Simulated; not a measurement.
## What a change of settings does to a run on LaP

Structure from Materials Project entry mp-2384 (possibly hypothetical), not relaxed further.

First run: DFT, r2SCAN, all-electron LAPW, scalar-relativistic.

Command: `dft run input.yaml --threads 1 --pin off --max-ram 2048MiB --backend cpu --events-out ev --progress --plain --runs-dir out` The run took 5.3 s on 1 thread of Arm Neoverse V1, with other jobs on the host, peak memory 0.29 GiB.

```yaml
crystal:
  lattice:
    - [0.0, 3.0332503348, 3.0332503348]
    - [3.0332503348, 0.0, 3.0332503348]
    - [3.0332503348, 3.0332503348, 0.0]
  atoms:
    - { symbol: La, position: [0.0, 0.0, 0.0] }
    - { symbol: P, position: [0.5, 0.5, 0.5] }
kpoints:
  mp_grid: { grid: [6, 6, 6] }
scf:
  occupations: { method: fermi_dirac, width: 0.05 }
hamiltonian:
  xc: r2scan
  pseudopotentials: { kind: all_electron, lapw: { basis_error: 0.001 } }
output:
  forces: true
  stress: true
  eigenvalues: true
```

Result: converged; pressure 0.28 GPa; gap on the k mesh 0.10 eV; 7 SCF iterations.

Spin–orbit coupling is left out, though it moves levels of the heavy atoms by tenths of an eV or more.

The input is then changed:

```diff
@@ -10,8 +10,10 @@
   mp_grid: { grid: [6, 6, 6] }
 scf:
-  occupations: { method: fermi_dirac, width: 0.05 }
+  occupations: { method: tetrahedron }
+  mixing: { algorithm: anderson, beta: 0.7 }
 hamiltonian:
   xc: r2scan
   pseudopotentials: { kind: all_electron, lapw: { basis_error: 0.001 } }
+  hubbard: { sites: [{ species: La, l: f, u_eff: 4.0 }], double_counting: fll }
 output:
   forces: true
```

Q: What does the second run give?

A: It converged; pressure 0.91 GPa; no gap on the k mesh; 11 SCF iterations.

The results part of its log:

```
SCF 1 converged in 11 iterations: F = -240453.042963 eV  dr2 = 7.23e-10
SCF converged after 11 iterations
Stability not checked: this state was not tested for a lower state beside it, because cold or Methfessel-Paxton smearing, or corrected tetrahedra, fill the levels in a way that the test cannot read (fill_not_monotonic; see scf.lower_state_search)
Free energy (F): -240453.042963 eV
Harris-Foulkes:  -240453.042963 eV  (|F-HF|=1.60e-9)
Internal energy: -240453.042953 eV  (E = F + TS)
E sigma→0 (E₀):  -240453.042963 eV
Entropy (-TS):   -0.000011 eV (-0.005 meV/atom)
Fermi energy:    11.333597 eV
--- Per-component energies (eV) ---
  E_band       = -3474.955937
  E_kinetic    = 256188.200868
  E_xc         = -6215.791298
  E_hubbard    = 0.178439  (on-site DFT+U / exact-exchange correction)
  E_vhub       = 0.176842  (the Hubbard potential's part of the band-sum identity)
  E_electrostatic = -490425.630961  (all electrons and nuclei)
  E_smearing   = -0.000011  (= −TS)
  E_closure    = 0.000000  (closes the sum)
  Σ components = -240453.042963   (vs F -240453.042963, Δ=0.00e0)
  Basis errors (estimates in eV, not in F): energy 7.4e-4 per atom: plane waves 6.8e-4 (3.5e-4 summed), levels above the bands 0.0e0, relativity 2.2e-7, radial functions 5.3e-5, core shells 1.3e-12; eigenvalues (radial functions only) 1.9e-6; not estimated: angular momenta, meshes, grids; target (lapw.basis_error) 1.0e-3; muffin-tin radii P 1.360 Å, La 1.673 Å
--- Forces (eV/Å), atoms counted from 1 ---
  atom   1  La    -0.00000000    -0.00000000     0.00000000
  atom   2  P      0.00000000    -0.00000000     0.00000000
  max |Σ_I F_I| component: 6.05e-30 eV/Å
--- Stress (GPa, compression-positive) ---
        0.909407       0.000000      -0.000000
        0.000000       0.909407       0.000000
       -0.000000       0.000000       0.909407
  P = ⅓ Tr σ = 0.9094 GPa (9.094 kbar)
--- Band table (eV; the first three rows and the last of 16) ---
  k-point 0: bands = ["-253.6432", "-185.7684", "-185.7684", "-185.7684", "-159.5264", "-108.0087", "-108.0087", "-108.0087", "-87.3500", "-87.3500", "-87.3500", "-87.3300", "-87.3300", "-22.0117", "-5.0703", "-5.0703", "-5.0703", "1.5553", "11.4142", "11.4142", "11.4142", "13.0679", "13.0679", "13.0679", "13.8504", "13.8504"]
  k-point 1: bands = ["-253.6432", "-185.7684", "-185.7684", "-185.7684", "-159.5263", "-108.0088", "-108.0088", "-108.0088", "-87.3500", "-87.3500", "-87.3500", "-87.3300", "-87.3300", "-22.0002", "-5.2456", "-5.0815", "-5.0815", "1.9029", "10.2269", "10.5813", "10.5813", "13.4194", "13.5352", "13.5352", "14.9882", "14.9882"]
  k-point 2: bands = ["-253.6432", "-185.7684", "-185.7684", "-185.7684", "-159.5261", "-108.0088", "-108.0088", "-108.0088", "-87.3500", "-87.3500", "-87.3500", "-87.3300", "-87.3300", "-21.9773", "-5.5638", "-5.1036", "-5.1036", "2.6306", "8.6840", "9.6673", "9.6673", "14.1656", "14.6781", "14.6781", "16.0413", "16.0413"]
  k-point 15: bands = ["-253.6432", "-185.7684", "-185.7684", "-185.7684", "-159.5263", "-108.0088", "-108.0088", "-108.0088", "-87.3500", "-87.3500", "-87.3500", "-87.3300", "-87.3300", "-21.9510", "-5.4598", "-5.3222", "-5.2906", "2.2152", "9.7415", "10.0276", "10.2082", "12.9658", "15.2123", "15.8235", "16.1257", "16.1445"]
Occupation matrices written to <dir>
```
